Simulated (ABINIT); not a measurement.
Wanted: the native input for an ABINIT 10.8.3 (patched build) run.

* Task: equation of state
* Functional: PBE
* Potentials or basis: JTH PAW PBE v2.0
* Cutoff: 599 eV
* k mesh: 7 × 7 × 7
* Occupations: fermi-dirac, width 0.05 eV
* Spin: no spin polarisation
* Fine-grid cutoff: 1197.3 eV
* Exchange and correlation inside the PAW spheres: full angular mesh (pawxcdev 0, this build's default; the released program takes 1)

In2Pt (Damiaoite):

```xyz
3
Lattice="0.0000 3.1820 3.1820 3.1820 0.0000 3.1820 3.1820 3.1820 0.0000" Properties=species:S:1:pos:R:3 pbc="T T T"
Pt    0.0000    0.0000    0.0000
In    4.7730    4.7730    4.7730
In    1.5910    1.5910    1.5910
```

The input as run:

run.abi

```
# Datasets: one volume each
ndtset 7
getwfk -1
scalecart1 3*0.9795861087
scalecart2 3*0.9864848297
scalecart3 3*0.9932883884
scalecart4 3*1.0000000000
scalecart5 3*1.0066227096
scalecart6 3*1.0131594038
scalecart7 3*1.0196128224

# Pseudopotentials
pp_dirpath "./"
pseudos "Pt.GGA_PBE-JTH.xml, In.GGA_PBE-JTH.xml"

# Structure
acell 3*1.0 Angstrom
rprim
     0.0000000000     3.1820000000     3.1820000000
     3.1820000000     0.0000000000     3.1820000000
     3.1820000000     3.1820000000     0.0000000000
ntypat 2
znucl 78 49
natom 3
typat 1 2 2
xred
     0.0000000000     0.0000000000     0.0000000000
     0.7500000000     0.7500000000     0.7500000000
     0.2500000000     0.2500000000     0.2500000000

# Plane-wave basis
ecut 22.0
pawecutdg 44.0

# k points
kptopt 1
ngkpt 7 7 7
nshiftk 1
shiftk 0.0 0.0 0.0

# Exchange and correlation
ixc 11

# Bands and occupations
nband 22
occopt 3
tsmear 0.00183747

# SCF cycle
nstep 100
tolvrs 1.0e-9

# Output
iomode 3
prtwf 1
prtden 0
prteig 0
prtebands 0
```

Potentials or basis: JTH PAW PBE v2.0.

Launch:

```console
$ abinit run.abi > log 2>&1
```

It gave:

```json
{
 "Equilibrium volume": "22.61 Å³/atom",
 "Bulk modulus": "93 GPa",
 "Pressure derivative of the bulk modulus": "5.2"
}
```

Caveat: pressures at fixed basis lie under the slope of the energies.

Wall time 4.8 min on 1 thread of Arm Neoverse V2 (shared host), peak memory 0.19 GiB.
